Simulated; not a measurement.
# Zn2SeS (R3m): a series of runs, part 2 of 2

The steps go on from the part before.

### Step 3. Born charges and dielectric tensor, PBEsol

input.yaml reads:

```yaml
crystal:
  lattice:
    - [1.9537496344, 1.1279978773, 6.383653157]
    - [-1.9537496344, 1.1279978773, 6.383653157]
    - [0.0, -2.2559957547, 6.383653157]
  atoms:
    - { symbol: Se, position: [0.62452694, 0.62452694, 0.62452694] }
    - { symbol: Zn, position: [0.49637739, 0.49637739, 0.49637739] }
    - { symbol: Zn, position: [0.00374386, 0.00374386, 0.00374386] }
    - { symbol: S, position: [0.12535081, 0.12535081, 0.12535081] }
hamiltonian:
  xc: pbesol
  pseudopotentials: { kind: paw }
kpoints:
  mp_grid: { grid: [8, 8, 8] }
scf:
  occupations: { method: fixed }
output:
  eigenvalues: true
dielectric:
  method: response
```

Potentials or basis: built-in PAW.

On the command line:

```bash
dft run input.yaml --threads 2 --pin off --max-ram 5632MiB --backend cpu --events-out ev --progress --plain --runs-dir out
```

What it wrote:

```text
Warning: RAYON_NUM_THREADS=2 ignored (pool sized by the plan → 2); use --threads N
Engine: dft, x86_64-unknown-linux-gnu
Pseudopotentials: kind: paw
Pseudopotential: Se, paw, valence charge 16, recommended cutoff 420 eV (normal), Se.paw
Pseudopotential: Zn, paw, valence charge 12, recommended cutoff 420 eV (normal), Zn.paw
Pseudopotential: S, paw, valence charge 6, recommended cutoff 420 eV (normal), S.paw
Functional definition: PBEsol
  exchange = pbesol_x
  correlation = pbesol_c
Crystal: 4 atoms, lattice volume = 84.411 Å³
Basis set: ecut = 420 eV, 1701 PW (Γ), exchange–correlation on 96×96×96 points (8 copies of the dense FFT grid, shifted against one another)
Bands: 28, of which v1, the nominal top of the filled ones, is band 23 counted from 1 (22 counted from 0)
Symmetry: 6 space group operations
k-points: 150 of 512 (irreducible under 2 space group operations, time reversal used)
Non-local potential: Se, projectors of the file, l = 0: 2, l = 1: 2, l = 2: 3, l = 3: 1
Non-local potential: Zn, projectors of the file, l = 0: 2, l = 1: 2, l = 2: 3, l = 3: 1
Non-local potential: S, projectors of the file, l = 0: 2, l = 1: 2, l = 2: 2
PAW form: soft (Blöchl's): semilocal exchange-correlation on the pseudo side does not see the compensation charge
PAW frozen core: Se, regenerated for the run's functional, and the local potential with it (the file was generated under x = pbe(κ = 0.804, μ = 0.2195149727645171), c = pbe(β = 0.06672455060314922))
PAW frozen core: Zn, regenerated for the run's functional, and the local potential with it (the file was generated under x = pbe(κ = 0.804, μ = 0.2195149727645171), c = pbe(β = 0.06672455060314922))
PAW frozen core: S, regenerated for the run's functional, and the local potential with it (the file was generated under x = pbe(κ = 0.804, μ = 0.2195149727645171), c = pbe(β = 0.06672455060314922))
PAW one-centre angular grid: Se, 590 points (default); XC on 64 Gauss nodes
PAW one-centre angular grid: Zn, 590 points (default); XC on 64 Gauss nodes
PAW one-centre angular grid: S, 110 points (default); XC on 64 Gauss nodes
Initial density: superposition of atomic densities (neutral atoms: chi_scale 0, normalization atom), corrected by the library's trained network
Initial wavefunctions: pseudopotential atomic-orbital guess
Functional: x = pbesol(κ = 0.804, μ = 0.12345679012345678), c = pbesol(β = 0.046)
SCF iter   1: F=—  HF=-12873.847818 eV  |F-HF|=—  |Δ(HF+E_count)|=         —  Δρ=4.80e-3  dr2=2.27e-2  ethr=1.77e-3  ⟨swp⟩=4.9  Hψ=16932  notcnv=0  defer=439
preconditioner: auto → Resta (q_TF=auto, 2.466 Å⁻¹)  ε∞=6.0  [insulator: Δε(μ)=1.351 eV  Ē_g=10.814 eV  n_scr=22 (ndim 8)  ℏωp=24.2 eV  f_vac=0.071  ε∞_Penn≈6.0]
SCF iter   2: F=—  HF=-12873.841378 eV  |F-HF|=—  |Δ(HF+E_count)|=   6.44e-3  Δρ=1.74e-3  dr2=4.69e-3  ethr=4.94e-5  ⟨swp⟩=2.0  Hψ=7942  notcnv=0  defer=450
SCF iter   3: F=—  HF=-12873.840526 eV  |F-HF|=—  |Δ(HF+E_count)|=   8.51e-4  Δρ=1.34e-3  dr2=1.12e-3  ethr=1.02e-5  ⟨swp⟩=2.0  Hψ=6940  notcnv=0  defer=450
SCF iter   4: F=—  HF=-12873.840161 eV  |F-HF|=—  |Δ(HF+E_count)|=   3.65e-4  Δρ=3.87e-4  dr2=1.47e-4  ethr=2.43e-6  ⟨swp⟩=2.0  Hψ=6744  notcnv=0  defer=450
SCF iter   5: F=—  HF=-12873.840220 eV  |F-HF|=—  |Δ(HF+E_count)|=   5.83e-5  Δρ=1.05e-4  dr2=1.38e-5  ethr=3.19e-7  ⟨swp⟩=2.9  Hψ=6650  notcnv=0  defer=312
SCF iter   6: F=—  HF=-12873.840234 eV  |F-HF|=—  |Δ(HF+E_count)|=   1.44e-5  Δρ=4.59e-5  dr2=1.57e-6  ethr=3.01e-8  ⟨swp⟩=2.0  Hψ=6763  notcnv=0  defer=150
SCF iter   7: F=—  HF=-12873.840246 eV  |F-HF|=—  |Δ(HF+E_count)|=   1.22e-5  Δρ=3.79e-5  dr2=7.16e-7  ethr=3.40e-9  ⟨swp⟩=2.0  Hψ=7502  notcnv=0  defer=150
SCF iter   8: F=—  HF=-12873.840246 eV  |F-HF|=—  |Δ(HF+E_count)|=   3.17e-7  Δρ=8.14e-6  dr2=4.52e-8  ethr=1.56e-9  ⟨swp⟩=2.0  Hψ=6450  notcnv=0  defer=150
SCF iter   9: F=—  HF=-12873.840246 eV  |F-HF|=—  |Δ(HF+E_count)|=   9.61e-8  Δρ=3.30e-6  dr2=8.00e-9  ethr=9.84e-11  ⟨swp⟩=2.0  Hψ=7500  notcnv=0  defer=150
SCF iter  10: F=—  HF=-12873.840246 eV  |F-HF|=—  |Δ(HF+E_count)|=  7.49e-10  Δρ=6.21e-7  dr2=5.32e-10  ethr=1.74e-11  ⟨swp⟩=2.0  Hψ=7500  notcnv=0  defer=150
SCF iter  11: F=—  HF=-12873.840246 eV  |F-HF|=—  |Δ(HF+E_count)|=  7.20e-10  Δρ=3.24e-7  dr2=1.25e-10  ethr=1.00e-12  ⟨swp⟩=7.9  Hψ=17614  notcnv=0
SCF iter  12: F=-12873.840246 eV  HF=-12873.840246 eV  |F-HF|=1.31e-10  |Δ(HF+E_count)|=  1.46e-10  Δρ=4.02e-7  dr2=7.29e-11  ethr=1.00e-12  ⟨swp⟩=3.0  Hψ=10627  notcnv=0
SCF 1 converged in 12 iterations: F = -12873.840246 eV  dr2 = 7.29e-11
NSCF: frozen V_eff on 5 k-points
DFPT response loops at Γ: preconditioner auto → Resta (q_TF=auto, 2.466 Å⁻¹)  ε∞=6.6 (no band partly filled); β = 1.00, the filter's whole step (`scf.mixing.beta` (0.50) is not read by the response loops at its default; to damp them type it under 1.00, their step now; it binds the ground state too); Broyden in place of MSR1
── the response to a field inside a basis, on 10×10×10 k-points: an SCF that follows is theirs, and a resumed run solves both again ──
Bands: 24, of which v1, the nominal top of the filled ones, is band 23 counted from 1 (22 counted from 0)
k-points: 110
Initial density: handed on by an earlier stage of this run
Initial wavefunctions: pseudopotential atomic-orbital guess (no wavefunctions were taken with the density)
Eigensolver: Dense (110 Hₖ)
SCF iter   1: F=—  HF=-12873.830552 eV  |F-HF|=—  |Δ(HF+E_count)|=         —  Δρ=1.96e-4  dr2=1.25e-5  ethr=1.00e-1
preconditioner: auto → Resta (q_TF=auto, 2.466 Å⁻¹)  ε∞=7.7  [insulator: Δε(μ)=1.400 eV  Ē_g=9.337 eV  n_scr=22 (ndim 8)  ℏωp=24.2 eV  f_vac=0.059  ε∞_Penn≈7.7]
SCF iter   2: F=—  HF=-12873.830554 eV  |F-HF|=—  |Δ(HF+E_count)|=   1.60e-6  Δρ=2.03e-4  dr2=1.69e-5  ethr=2.73e-8
SCF iter   3: F=—  HF=-12873.830555 eV  |F-HF|=—  |Δ(HF+E_count)|=   9.08e-7  Δρ=5.04e-5  dr2=8.74e-7  ethr=2.73e-8
SCF iter   4: F=-12873.830552 eV  HF=-12873.830552 eV  |F-HF|=8.59e-8  |Δ(HF+E_count)|=   2.97e-6  Δρ=8.80e-6  dr2=3.40e-8  ethr=1.90e-9
SCF 1 converged in 4 iterations: F = -12873.830552 eV  dr2 = 3.40e-8
DFPT response loops at Γ: preconditioner auto → Resta (q_TF=auto, 2.466 Å⁻¹)  ε∞=6.5 (no band partly filled); β = 1.00, the filter's whole step (`scf.mixing.beta` (0.50) is not read by the response loops at its default; to damp them type it under 1.00, their step now; it binds the ground state too); Broyden in place of MSR1
SCF converged after 12 iterations
Free energy (F): -12873.840246 eV
Harris-Foulkes:  -12873.840246 eV  (|F-HF|=1.31e-10)
Internal energy: -12873.840246 eV  (E = F + TS)
E sigma→0 (E₀):  -12873.840246 eV
Fermi energy:    6.437375 eV
--- Per-component energies (eV) ---
  E_band       = -381.406786
  E_kinetic    = 488.089756
  E_local      = -6655.683068  (includes V_loc(G=0)·N_el)
  E_nonlocal   = 666.723585
  E_hartree    = 2994.856669
  E_xc         = -470.735027
  E_vxc        = -290.432725  (∫ρ·V_xc dr)
  E_paw        = -6034.121444  (= ΣΔE_a)
  E_vpaw       = -579.816986  (= ΣTr[D̂ρ^β])
  E_aug_tail   = -0.001274  (compensation charges beyond the density's cutoff)
  E_ewald      = -3865.634553
  E_core_change = 2.665110  (= ΣΔE_core)
  E_smearing   = -0.000000  (= −TS)
  E_closure    = 0.000000  (closes the sum)
  Σ components = -12873.840246   (vs F -12873.840246, Δ=0.00e0)
--- Band table (eV; the first three rows and the last of 150) ---
  k-point 0: bands = ["-40.3973", "-40.3928", "-40.3928", "-40.3844", "-40.3844", "-6.9707", "-6.0917", "-0.2558", "-0.2558", "-0.2153", "-0.0598", "-0.0598", "0.1874", "0.1874", "0.2926", "0.2926", "0.4071", "0.9213", "5.2545", "5.2545", "6.2459", "6.4374", "6.4374", "7.8062", "9.1635", "12.2484", "12.2484", "12.3126"]
  k-point 1: bands = ["-40.3972", "-40.3928", "-40.3928", "-40.3844", "-40.3843", "-6.8682", "-6.0417", "-0.2567", "-0.2317", "-0.1978", "-0.0613", "-0.0373", "0.1687", "0.1872", "0.2654", "0.2913", "0.4143", "1.1017", "4.5085", "5.0953", "5.3408", "6.0578", "6.1799", "8.7433", "9.9598", "11.8747", "12.3250", "12.6382"]
  k-point 2: bands = ["-40.3972", "-40.3929", "-40.3928", "-40.3844", "-40.3842", "-6.5917", "-5.9287", "-0.2480", "-0.1717", "-0.1458", "-0.0673", "0.0149", "0.1522", "0.1870", "0.2432", "0.2942", "0.4381", "1.4813", "3.3354", "3.8474", "4.7511", "5.5105", "5.6397", "9.8004", "10.5339", "11.4394", "12.4473", "13.4026"]
  k-point 149: bands = ["-40.3973", "-40.3928", "-40.3928", "-40.3844", "-40.3844", "-6.5840", "-6.5564", "-0.2369", "-0.2369", "-0.2000", "-0.1210", "-0.0576", "-0.0576", "0.1692", "0.1692", "0.2836", "0.2836", "3.1481", "3.3954", "5.4161", "5.4161", "6.1929", "6.1929", "9.0405", "9.5500", "12.6029", "12.7325", "12.7325"]
--- Dielectric response (ions clamped): 3 representative field directions + reference, inside a basis on a mesh of 1000 k-points (Σ response iterations 18) ---
  ε∞ (high-frequency dielectric tensor):
        6.791116    -0.000000     0.000000
        0.000000     6.791116     0.000000
        0.000000     0.000000     6.741590
  Born effective charges Z* (e; rows j = field, columns β = displacement):
    site 0:
        -1.91172    0.00000    0.00000
         0.00000   -1.91172   -0.00000
         0.00000   -0.00000   -1.89307
    site 1:
         2.03216    0.00000    0.00000
         0.00000    2.03216   -0.00000
         0.00000   -0.00000    2.09962
    site 2:
         1.98635    0.00000    0.00000
         0.00000    1.98635    0.00000
         0.00000    0.00000    1.93189
    site 3:
        -2.10679    0.00000   -0.00000
         0.00000   -2.10679    0.00000
         0.00000    0.00000   -2.13843
  Z* charge neutrality: 3.710e-3 e pre-enforcement
  solved inside a basis spanned on kpoints, on 10×10×10 k-points transformed towards the longest dipole: ε∞ is read to err by 2.6e-2, Z* by 1.8e-2 e (field_mesh: kpoints solves on kpoints); Z* is corrected for what the basis lacks
```

It took 2.3 min on 2 threads of Intel Xeon Platinum 8375C at 2.90GHz (Ice Lake), shared host; peak memory 1.8 GiB.

Results:

```yaml
Free_energy: -12873.8402 eV
Band_gap_on_the_k_mesh: 1.37 eV, direct
Electronic_dielectric_tensor_diagonal: 6.79, 6.79, 6.74
Born_charges_mean_of_the_diagonal: Se -1.91; Zn +2.05, +1.97; S -2.12 e
```

Electronic dielectric tensor:
```
6.79 0.00 0.00
0.00 6.79 0.00
0.00 0.00 6.74
```

Born effective charge tensors (e):
atom 1, Se
```
-1.91  0.00  0.00
 0.00 -1.91  0.00
 0.00  0.00 -1.89
```
atom 2, Zn
```
2.03 0.00 0.00
0.00 2.03 0.00
0.00 0.00 2.10
```
atom 3, Zn
```
1.99 0.00 0.00
0.00 1.99 0.00
0.00 0.00 1.93
```
atom 4, S
```
-2.11  0.00  0.00
 0.00 -2.11  0.00
 0.00  0.00 -2.14
```

 A k mesh can miss the band edges.
